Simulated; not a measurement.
The system is LiPt.

```xyz
2
Lattice="2.7280 0.0000 0.0000 -1.3640 2.3625 0.0000 0.0000 0.0000 4.2260" Properties=species:S:1:pos:R:3 pbc="T T T"
Pt    1.3640    0.7875    0.0000
Li    0.0000    0.0000    2.1130
```

- Program: an electronic-structure code
- Task: single point
- Functional: PBE
- Potentials or basis: built-in PAW
- Cutoff: 420 eV (not typed: the program's choice for these potentials)
- k mesh: 11 × 11 × 6
- Occupations: fermi-dirac, width 0.05 eV
- Spin: no spin polarisation

On this cell: pressure 4.1 GPa; largest force under 0.003 eV/Å; band gap on the k mesh none (metal or under the smearing width).

The same run follows on a disturbed copy (atoms moved at random, drawn with an rms of 0.05 Å):

```
Pt Li
1.0
     2.72800    0.00000    0.00000
    -1.36400    2.36252    0.00000
     0.00000    0.00000    4.22600
Pt Li
1 1
Direct
  0.67430 0.32913 0.01023
  0.99739 0.98897 0.48703
```

**Question.** What changes?

**Answer.** The energy (extrapolated to zero smearing) moves by +10.8 meV/atom; pressure 4.5 GPa; largest force 0.441 eV/Å; band gap on the k mesh none (metal or under the smearing width).

Forces in eV/Å, atoms in the order of the input:
```
Pt  -0.017 -0.015 -0.440
Li   0.017  0.015  0.440
```

Stress tensor (GPa, compression positive):
```
 6.08 -0.11  0.06
-0.11  6.27  0.05
 0.06  0.05  1.26
```

Of two timed runs behind this (PBE single point; inputs of 2 atoms), the shorter took 2.4 s of wall time and the longer 10 s, on 2 threads of AMD EPYC (Zen 3). Launch command: `dft run input.yaml --threads 2 --pin off --max-ram 5632MiB --backend cpu --events-out ev --progress --plain --runs-dir out`. The hosts were shared, so the times are rough. The program was a development build.
